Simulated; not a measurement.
## Zone-centre phonons of Sn$_{2}$Pt at 2 GPa: input and output

All numbers below come from an electronic-structure code, DFT PBEsol, scalar-relativistic, plane waves, PAW.

Launched with:
```bash
dft run input.yaml --threads 1 --pin off --max-ram 3072MiB --backend cpu --events-out ev --progress --plain --runs-dir out
```

Input (bare energies are in eV):
```yaml
crystal:
  lattice:
    - [0.0, 3.2091916736, 3.2091916736]
    - [3.2091916736, 0.0, 3.2091916736]
    - [3.2091916736, 3.2091916736, 0.0]
  atoms:
    - { symbol: Sn, position: [0.25, 0.25, 0.25] }
    - { symbol: Sn, position: [0.75, 0.75, 0.75] }
    - { symbol: Pt, position: [0.0, 0.0, 0.0] }
basis:
  ecutwfc: 420
kpoints:
  mp_grid: { grid: [12, 12, 12] }
hamiltonian:
  xc: pbesol
scf:
  occupations: { method: fermi_dirac, width: 0.15 }
output:
  eigenvalues: true
phonons:
  method: dfpt
  eigenvectors: true
```

The end of the output:
```
--- Phonons (Γ-DFPT): 2 representative perturbations + reference, on 163 of 1728 k-points (Σ response iterations 6) ---
  k mesh reduced under 8 symmetry operations, with k and −k counted as one. Each operation leaves every solved displacement unchanged or reverses it
  ASR residual: 2.405e-4 → 0.000e0 eV/Å²; symmetrization residual: 3.926e-5 eV/Å²
  ASR residual per site (eV/Å²): 3.68e-5 3.68e-5 2.40e-4
  Γ frequencies (cm⁻¹): 0.00 0.00 0.00 136.29 136.29 136.29 148.08 148.08 148.08
  non-analytic LO–TO correction: not included (Born effective charges unavailable; polar crystals: no LO–TO splitting at Γ)
```

Time: 83 s on 1 thread of Arm Neoverse V2, on a shared host, peak memory 1.2 GiB.

In a metal, frequencies and elastic constants depend on the k mesh and the smearing, soft modes and shear constants most. Spin–orbit coupling is left out, which can shift energies with elements as heavy as these.